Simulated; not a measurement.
# Work and stress of cleavage in AlGaAs2

Computed with DFT PBEsol, scalar-relativistic, plane waves, PAW. The runs took a 420 eV cutoff, a Γ-centred 8×8×2 mesh and Gaussian smearing (0.05 eV). No spin polarisation. Energies are free energies at this smearing, counted from the undisturbed cell; pressure is positive in compression.

Zero of the scan (relaxed at this level; it needn't be the usual structure):

```yaml
crystal:
  lattice:
    - [-4.00854, 0.00000, 0.00000]
    - [-2.00427, -3.47150, 0.00000]
    - [0.00000, 0.00000, 19.63293]
  atoms:
    - { symbol: Al, position: [0.66667, 0.66667, 0.10381] }
    - { symbol: Al, position: [0.00000, 0.00000, 0.77047] }
    - { symbol: Al, position: [0.33333, 0.33333, 0.43714] }
    - { symbol: Ga, position: [0.66667, 0.66667, 0.60417] }
    - { symbol: Ga, position: [0.00000, 0.00000, 0.27083] }
    - { symbol: Ga, position: [0.33333, 0.33333, 0.93750] }
    - { symbol: As, position: [0.66667, 0.66667, 0.22903] }
    - { symbol: As, position: [0.00000, 0.00000, 0.89570] }
    - { symbol: As, position: [0.33333, 0.33333, 0.56237] }
    - { symbol: As, position: [0.66667, 0.66667, 0.72913] }
    - { symbol: As, position: [0.00000, 0.00000, 0.39579] }
    - { symbol: As, position: [0.33333, 0.33333, 0.06246] }
```

The cut lies on the cell's a–b face, a (0 0 -1) plane (indices in the standard cell, whose axes needn't be the Cartesian ones shown) of area 13.92 Å², between layers 2.45 Å apart. Vector c is lengthened by d along the normal with the atoms' Cartesian places fixed: one unrelaxed cut a cell. The traction is positive where the two halves pull on each other.

| d (Å) | energy (J/m²) | traction (GPa) |
| --- | --- | --- |
| -0.30 | 0.55 | -44.7 |
| -0.15 | 0.11 | -16.2 |
| 0.00 | 0.00 | 0.0 |
| 0.25 | 0.18 | 12.6 |
| 0.50 | 0.56 | 16.2 |
| 0.75 | 0.97 | 16.1 |
| 1.00 | 1.35 | 14.4 |
| 1.50 | 1.95 | 9.7 |
| 2.00 | 2.33 | 5.8 |
| 3.00 | 2.65 | 1.3 |
| 4.50 | 2.72 | 0.2 |
| 6.00 | 2.73 | 0.1 |

Question: What are the work of separation and the cleavage stress, and do they fit the universal binding curve?

Answer: The energy levels off near W ≈ 2.73 J/m² (the traction is down to 0.1 GPa), the energy of the two unrelaxed faces, 1.37 J/m² each on average. The largest sampled traction is 16.2 GPa at d = 0.50 Å, and a parabola through it and its two neighbours peaks at σ_max ≈ 16.6 GPa, d ≈ 0.62 Å. The curve E = W[1 − (1 + d/ℓ)exp(−d/ℓ)] peaks in traction at d = ℓ with σ_max = W/(eℓ); with 1 J/m² per Å = 10 GPa this W and σ_max give ℓ = 0.61 Å. A parabola through that curve at the same three d peaks at 0.62 Å, against 0.62 Å here, a fair fit. The cut parts unlike faces (Ga and As); in an ionic crystal that makes them polar, and the energy then depends on the thickness of the slab. The opened faces are metallic here, and spin polarisation, left out, could lower W. Real crystals break at far lower stress, because cracks concentrate it, and on the plane of lowest W, which needn't be this one.

The cut is rigid; relaxing the faces lowers these energies and usually the stresses.

The gap closes along the scan, which can put kinks into the curve.

Cost: 12 runs of about 5 core-minutes in all, on Intel Xeon 6975P-C (Granite Rapids) (shared hosts).